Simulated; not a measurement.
# Fe2O3 (Hematite) (R-3c): further runs, part 2 of 2

The steps go on from the part before.

### Step 3. Single point, PBE, collinear spin, random start

Contents of input.yaml:

```yaml
crystal:
  lattice:
    - [2.519, 1.4543453281, 4.5906666667]
    - [-2.519, 1.4543453281, 4.5906666667]
    - [0.0, -2.9086906562, 4.5906666667]
  atoms:
    - { symbol: Fe, position: [0.3553, 0.3553, 0.3553], spin: 2.43 }
    - { symbol: Fe, position: [0.1447, 0.1447, 0.1447], spin: 0.37 }
    - { symbol: Fe, position: [0.6447, 0.6447, 0.6447], spin: 1.46 }
    - { symbol: Fe, position: [0.8553, 0.8553, 0.8553], spin: 2.42 }
    - { symbol: O, position: [0.5559, 0.25, 0.9441] }
    - { symbol: O, position: [0.25, 0.9441, 0.5559] }
    - { symbol: O, position: [0.9441, 0.5559, 0.25] }
    - { symbol: O, position: [0.4441, 0.75, 0.0559] }
    - { symbol: O, position: [0.75, 0.0559, 0.4441] }
    - { symbol: O, position: [0.0559, 0.4441, 0.75] }
hamiltonian:
  xc: pbe
  pseudopotentials: { kind: paw }
magnetization:
  spin_polarized: true
kpoints:
  mp_grid: { grid: [7, 7, 7] }
scf:
  occupations: { method: fermi_dirac, width: 0.05 }
output:
  forces: true
  stress: true
  eigenvalues: true
```

Potentials or basis: built-in PAW.

Command:

```bash
dft run input.yaml --threads 4 --pin off --max-ram 11264MiB --backend cpu --events-out ev --progress --plain --runs-dir out
```

The log of the run:

```text
Warning: RAYON_NUM_THREADS=4 ignored (pool sized by the plan → 4); use --threads N
Engine: dft, x86_64-unknown-linux-gnu
Pseudopotentials: kind: paw
Pseudopotential: Fe, paw, valence charge 16, recommended cutoff 420 eV (normal), Fe.paw
Pseudopotential: O, paw, valence charge 6, recommended cutoff 420 eV (normal), O.paw
Functional definition: PBE
  parameter kappa = 0.804
  parameter beta = 0.06672455060314922
  exchange = pbe_x(kappa = kappa, mu = beta*pi^2/3)
  correlation = pbe_c(beta = beta)
Crystal: 10 atoms, lattice volume = 100.907 Å³
Basis set: ecut = 420 eV, 1947 PW (Γ), exchange–correlation on 80×80×80 points (8 copies of the dense FFT grid, shifted against one another)
Bands: 65, of which v1, the nominal top of the filled ones, is band 50 counted from 1 (49 counted from 0)
Symmetry: 3 space group operations
Space group: R3 (ITA 146), of the structure as read, at distance tolerance 4.7e-5 Å
Magnetic group: BNS 146.10 (UNI 1240), of the structure as read, at distance tolerance 4.7e-5 Å
k-points: 60 of 343 (time reversal used)
Non-local potential: Fe, projectors of the file, l = 0: 3, l = 1: 2, l = 2: 3, l = 3: 1
Non-local potential: O, projectors of the file, l = 0: 2, l = 1: 2, l = 2: 1
PAW form: soft (Blöchl's): semilocal exchange-correlation on the pseudo side does not see the compensation charge
PAW one-centre angular grid: Fe, 590 points (default); XC on 64 Gauss nodes
PAW one-centre angular grid: O, 110 points (default); XC on 64 Gauss nodes
Initial density: superposition of atomic densities (chi_scale 0.1, normalization cell, long waves kept (reshape's long-wave potential 0.00 eV rms))
Starting moments: Σ|m| = 6.68 μB on 4 of 10 sites
Initial wavefunctions: pseudopotential atomic-orbital guess
Functional: x = pbe(κ = 0.804, μ = 0.2195149727645171), c = pbe(β = 0.06672455060314922)
SCF iter   1: F=—  HF=-21322.854662 eV  |F-HF|=—  |Δ(HF+E_count)|=         —  Δρ=1.55e-1 (↑1.49e-1 ↓1.55e-1)  dr2=1.47e1  dr2_m=1.74e1  M=5.707 μB ∫|m|=10.702 μB  β_m=0.30  ethr=3.10e-3  ⟨swp⟩=5.9  Hψ=24739  notcnv=0  defer=2
Mixer restart at iter 1: flushing history
[... 54 lines left out ...]
WARN: an SCF from antiferromagnetic starting moments (3.57, -3.44, 3.66, -3.64, 0.00, 0.00, 0.00, 0.00, 0.00, 0.00 Bohr magnetons, atom by atom) was not made, by what the run has read of turns of its moments that order reads lower: the deck asks for what bars it, or types moments that do (magnetization.spin_polarized, in the input reference, names some of the keys), or the run goes by scf.lower_state_search: light, the default, which as a rule tries one only behind a close that has lost an order of both signs, or on which an open d or half-filled 4f shell of a PAW file has lost a moment that was set nearer to Hund's than to what is left; or, under a Hubbard U, one that names an f shell that the input leaves bare beside given moments, or a larger moment for a shell of low spin that is given one. standard, with a start from the atoms, tries one behind each close (in a relaxation, ahead of its steps or at their end). To set out from that order, type those moments (crystal.atoms[].spin; where shells were raised to Hund's moment, beside crystal.symmetry.detect: false) under scf.lower_state_search: light. The bands of the close that named these starting moments, or of the one ahead of a search that led to it (under cold or Methfessel-Paxton smearing those of the Gaussian ahead of it) read a cost of -1547.79 meV for the turn to them, carried on from a small turn (-1547.79 by the pairs of d shells alone)
SCF converged after 2 iterations
Magnetization: 5.9597 μB (52.9799 up, 47.0201 down)
Absolute magnetization: 13.2009 μB (∫|ρ↑−ρ↓|, with the PAW one-centre terms)
Spin contamination: 3.8408 ħ² per cell (⟨S²⟩ above its minimum at these occupations)
Per-site moments (μB) at R_I (Å): [(3.3345018137292626, 0.802588261669246), (-3.253738375473556, 0.8025882616692461), (3.344190101644294, 0.8025882616692464), (1.4589727163835238, 0.8025882616692465), (0.11013867100632108, 0.8025882616692465), (0.11013867100632095, 0.8025882616692464), (0.11013867100632135, 0.8025882616692465), (0.05042059879031974, 0.8025882616692461), (0.050420598790320105, 0.8025882616692461), (0.050420598790319585, 0.802588261669246)]
Free energy (F): -21323.474554 eV
Harris-Foulkes:  -21323.474554 eV  (|F-HF|=7.05e-8)
Internal energy: -21323.447045 eV  (E = F + TS)
E sigma→0 (E₀):  -21323.460799 eV
Entropy (-TS):   -0.027508 eV (-2.751 meV/atom)
Fermi energy:    11.448127 eV
--- Per-component energies (eV) ---
  E_band       = -1296.698337
  E_kinetic    = 2401.954559
  E_local      = -12147.223083  (includes V_loc(G=0)·N_el)
  E_nonlocal   = 1184.826400
  E_hartree    = 4909.760535
  E_xc         = -900.540080
  E_vxc        = -1153.860262  (∫ρ·V_xc dr)
  E_paw        = -6411.996193  (= ΣΔE_a)
  E_vpaw       = -1401.933047  (= ΣTr[D̂ρ^β])
  E_aug_tail   = 0.018455  (compensation charges beyond the density's cutoff)
  E_ewald      = -10360.247639
  E_smearing   = -0.027508  (= −TS)
  E_closure    = -0.000000  (closes the sum)
  Σ components = -21323.474554   (vs F -21323.474554, Δ=0.00e0)
--- Forces (eV/Å), atoms counted from 1 ---
  atom   1  Fe    -0.00000000    -0.00000000     0.03813223
  atom   2  Fe    -0.00000000     0.00000000     0.08945785
  atom   3  Fe     0.00000000     0.00000000     0.01591555
  atom   4  Fe     0.00000000    -0.00000000    -1.38765769
  atom   5  O      0.85069183    -0.02478281    -0.29042286
  atom   6  O     -0.44680846    -0.72432933    -0.29042286
  atom   7  O     -0.40388337     0.74911215    -0.29042286
  atom   8  O     -0.01276484     0.20071306     0.70513681
  atom   9  O      0.18020503    -0.08930186     0.70513681
  atom  10  O     -0.16744019    -0.11141120     0.70513681
  max |Σ_I F_I| component: 1.02e-5 eV/Å
--- Stress (GPa, compression-positive) ---
       -5.485589       0.000024       0.000000
       -0.000024      -5.485589       0.000000
        0.000000       0.000000      -4.946082
  P = ⅓ Tr σ = -5.3058 GPa (-53.058 kbar)
--- Band table (eV; the first three rows and the last of 120) ---
  k-point 0 ↑: bands = ["-78.8994", "-78.8256", "-77.0932", "-74.6616", "-44.9342", "-44.8981", "-44.8981", "-44.8604", "-44.8604", "-44.7748", "-43.4854", "-42.9510", "-42.9510", "-40.7865", "-40.7627", "-40.7627", "-8.5219", "-7.0065", "-6.9169", "-6.9169", "-6.8936", "-6.8936", "3.9334", "4.9245", "4.9245", "4.9737", "4.9737", "4.9803", "5.7277", "5.7277", "5.8501", "6.0888", "6.0888", "6.8302", "7.3285", "7.3285", "7.3824", "7.7748", "8.0831", "8.0831", "8.4008", "8.4008", "8.5032", "8.9471", "8.9471", "9.0506", "9.8251", "9.8251", "10.0480", "10.5857", "10.5857", "11.1393", "11.1393", "12.0931", "12.0931", "12.0946", "12.6127", "12.6127", "13.7421", "13.7421", "15.4594", "19.4250", "21.5678", "22.1769", "22.7073"]
  k-point 1 ↑: bands = ["-78.8994", "-78.8256", "-77.0933", "-74.6616", "-44.9343", "-44.8983", "-44.8976", "-44.8609", "-44.8602", "-44.7748", "-43.4854", "-42.9510", "-42.9510", "-40.7865", "-40.7627", "-40.7627", "-8.4453", "-7.0463", "-6.9485", "-6.9350", "-6.9088", "-6.8893", "4.0050", "4.7446", "4.8471", "4.9544", "5.0357", "5.0711", "5.7053", "5.7875", "5.8714", "6.0286", "6.1867", "6.9771", "7.0791", "7.3405", "7.5791", "7.7897", "8.0049", "8.1500", "8.3211", "8.4180", "8.5906", "8.9192", "8.9469", "9.0712", "9.5848", "9.8267", "10.1063", "10.5514", "10.6746", "11.0395", "11.2075", "11.9918", "12.1056", "12.2013", "12.5329", "12.5725", "13.6782", "13.7106", "15.8589", "19.7499", "21.2634", "21.6289", "22.0681"]
  k-point 2 ↑: bands = ["-78.8994", "-78.8257", "-77.0933", "-74.6616", "-44.9344", "-44.8988", "-44.8963", "-44.8622", "-44.8597", "-44.7747", "-43.4854", "-42.9510", "-42.9510", "-40.7865", "-40.7627", "-40.7627", "-8.2289", "-7.2433", "-6.9675", "-6.9596", "-6.9344", "-6.8943", "4.1390", "4.6301", "4.7403", "4.9287", "5.0983", "5.1555", "5.6098", "5.8237", "5.9301", "6.1212", "6.3667", "6.8062", "7.1217", "7.2706", "7.6457", "7.7394", "7.9301", "8.1997", "8.2734", "8.4783", "8.6385", "8.8378", "9.0016", "9.1746", "9.3874", "9.8859", "10.0942", "10.5747", "10.7600", "10.9572", "11.2586", "11.9123", "12.1142", "12.2508", "12.3581", "12.4877", "13.5457", "13.6550", "16.8457", "20.3161", "20.6438", "20.9125", "21.2249"]
  k-point 59 ↓: bands = ["-78.8092", "-75.2433", "-74.6510", "-74.5657", "-44.8748", "-44.7851", "-44.7851", "-41.3408", "-41.3141", "-41.3141", "-40.7734", "-40.7728", "-40.7508", "-40.6987", "-40.6981", "-40.6359", "-7.7113", "-7.5666", "-6.8630", "-6.8304", "-6.7097", "-6.6885", "4.9790", "5.0503", "5.2528", "5.4416", "5.6411", "5.7817", "5.8548", "6.0934", "6.2359", "6.4012", "6.5324", "6.6906", "7.7218", "7.8332", "7.9394", "8.0537", "8.2966", "8.4568", "8.7863", "8.9308", "9.0175", "10.4563", "10.4989", "11.3264", "11.3467", "11.7930", "11.9240", "11.9509", "12.0576", "12.1515", "12.2210", "12.2859", "13.1234", "13.1568", "13.5865", "13.6221", "13.9295", "14.0113", "18.3627", "18.6875", "21.8822", "22.1585", "22.4772"]
```

It took 3.4 min on 4 threads of Intel Xeon Platinum 8259CL at 2.50GHz (Skylake/Cascade Lake), shared host; peak memory 2.8 GiB.

Results:

```
Free energy     : -21323.4746 eV
Pressure        : -5.3 GPa
Largest force   : 1.388 eV/Å
Net moment      : 5.96 μB per cell
Absolute moment : 13.20 μB per cell
Site moments    : Fe +3.33, -3.25, +3.34, +1.46; O +0.11, +0.05 μB
```

Forces in eV/Å, atoms in the order of the input:
```
Fe   0.000  0.000  0.038
Fe   0.000  0.000  0.089
Fe   0.000  0.000  0.016
Fe   0.000  0.000 -1.388
O    0.851 -0.025 -0.290
O   -0.447 -0.724 -0.290
O   -0.404  0.749 -0.290
O   -0.013  0.201  0.705
O    0.180 -0.089  0.705
O   -0.167 -0.111  0.705
```

Stress tensor (GPa, compression positive):
```
-5.49  0.00  0.00
 0.00 -5.49  0.00
 0.00  0.00 -4.95
```

Levels at points of the mesh, in eV from the Fermi level:
Spin up:
```
           k point  band 49  band 50  band 51  band 52  band 53  band 54  band 55  band 56  band 57  band 58
(0.00, 0.00, 0.00)    -1.40    -0.86    -0.86    -0.31    -0.31     0.65     0.65     0.65     1.16     1.16
```
Spin down:
```
           k point  band 44  band 45  band 46  band 47  band 48  band 49  band 50  band 51
(0.00, 0.00, 0.00)    -0.90    -0.90    -0.21    -0.21     0.09     0.43     0.43     0.70
```

Caveat: the magnetic or orbital state may not be the lowest; the pressure holds a Pulay correction of +0.8 GPa for the finite cutoff; forces of over 1 eV/Å show positions far from the minimum, so gaps and moduli don't describe the material at rest; the starting moments weren't kept.
